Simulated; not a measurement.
All numbers below come from an electronic-structure code, DFT r2SCAN, scalar-relativistic, plane waves, PAW.

Structure of TiPd3:

```yaml
crystal:
  lattice:
    - [3.89290, 0.00000, 0.00000]
    - [0.00000, 3.89290, 0.00000]
    - [0.00000, 0.00000, 3.89290]
  atoms:
    - { symbol: Ti, position: [0.00000, 0.00000, 0.00000] }
    - { symbol: Pd, position: [0.00000, 0.50000, 0.50000] }
    - { symbol: Pd, position: [0.50000, 0.00000, 0.50000] }
    - { symbol: Pd, position: [0.50000, 0.50000, 0.00000] }
```

Cutoff 500 eV; k points 12×12×12 on the computed 4-atom cell (Γ-centred); Gaussian smearing, width 0.10 eV; no spin polarisation.

Levels along Γ–X–M–Γ–R–X | R–M, in eV from the Fermi level, sorted by energy at each point. Points in fractions of the primitive reciprocal vectors: Γ (0.000 0.000 0.000), X (0.000 0.500 0.000), M (0.500 0.500 0.000), R (0.500 0.500 0.500).
```
point k (1/Å, with 2π) band 31  band 32  band 33  band 34  band 35  band 36  band 37
    Γ             0.000    -0.72    -0.72     1.18     1.18     1.74     1.74     1.74
    -             0.115    -0.87    -0.72     1.10     1.15     1.47     1.47     1.74
    -             0.231    -1.26    -0.72     0.80     1.06     1.07     1.07     1.73
    -             0.346    -1.58    -0.72     0.13     0.71     0.71     0.94     1.36
    -             0.461    -1.76    -0.76    -0.72     0.39     0.39     0.81     1.09
    -             0.576    -1.79    -1.64    -0.72     0.11     0.11     0.70     0.88
    -             0.692    -2.31    -1.78    -0.72    -0.08    -0.08     0.62     0.74
    X             0.807    -2.57    -1.78    -0.72    -0.15    -0.15     0.59     0.69
    -             0.922    -2.33    -1.84    -0.84    -0.09    -0.08     0.58     0.71
    -             1.038    -2.04    -2.00    -1.11     0.01     0.12     0.55     0.78
    -             1.153    -2.24    -1.83    -1.44     0.10     0.38     0.51     0.87
    -             1.268    -2.52    -1.77    -1.75     0.15     0.50     0.70     0.76
    -             1.383    -2.61    -2.06    -1.83     0.18     0.47     0.53     1.02
    -             1.499    -2.57    -2.27    -2.02     0.20     0.27     0.56     1.30
    M             1.614    -2.56    -2.35    -2.14     0.20     0.20     0.58     1.42
    -             1.777    -2.61    -2.19    -1.89     0.24     0.30     0.56     1.02
    -             1.940    -2.58    -1.85    -1.43     0.35     0.53     0.54     0.55
    -             2.103    -2.17    -1.48    -1.04     0.38     0.51     0.57     0.87
    -             2.266    -1.78    -1.17    -0.57     0.59     0.69     0.72     1.20
    -             2.429    -1.45    -0.92     0.24     0.86     0.88     0.98     1.49
    -             2.592    -0.97    -0.77     1.07     1.08     1.19     1.35     1.68
    Γ             2.755    -0.72    -0.72     1.18     1.18     1.74     1.74     1.74
    -             2.955    -1.12    -0.80     0.93     1.05     1.05     1.44     1.44
    -             3.155    -1.82    -0.91    -0.12     0.76     0.76     1.08     1.08
    -             3.354    -2.35    -0.98    -0.89     0.39     0.39     0.93     0.93
    -             3.554    -2.53    -1.19    -1.03     0.21     0.21     0.86     0.86
    -             3.754    -2.32    -1.07    -0.95     0.26     0.26     0.84     0.84
    -             3.953    -1.10    -0.81    -0.38     0.23     0.23     0.87     0.87
    R             4.153    -1.11    -0.01    -0.01    -0.01     0.34     0.91     0.91
    -             4.316    -1.13    -0.48    -0.36     0.16     0.28     0.87     0.88
    -             4.479    -1.42    -1.17    -1.03     0.30     0.54     0.77     0.81
    -             4.642    -2.11    -1.48    -1.24     0.37     0.52     0.67     0.68
    -             4.805    -2.59    -1.62    -1.27     0.34     0.44     0.50     0.68
    -             4.968    -2.25    -1.82    -1.19     0.11     0.27     0.51     0.78
    -             5.131    -2.20    -1.90    -0.92    -0.08     0.01     0.57     0.73
    X             5.294    -2.57    -1.78    -0.72    -0.15    -0.15     0.59     0.69
    R             5.294    -1.11    -0.01    -0.01    -0.01     0.34     0.91     0.91
    -             5.410    -1.15    -0.26    -0.17     0.17     0.17     0.89     0.89
    -             5.525    -1.28    -0.89    -0.74     0.46     0.46     0.88     0.88
    -             5.640    -1.59    -1.47    -1.23     0.53     0.53     1.00     1.00
    -             5.755    -2.26    -1.71    -1.63     0.44     0.44     0.93     1.19
    -             5.871    -2.68    -1.98    -1.92     0.32     0.32     0.75     1.32
    -             5.986    -2.59    -2.23    -2.09     0.23     0.23     0.62     1.40
    M             6.101    -2.56    -2.35    -2.14     0.20     0.20     0.58     1.42
```

Cost: 1 run of about 1.6 core-minutes, on Intel Xeon Platinum 8259CL (Skylake/Cascade Lake) (shared hosts).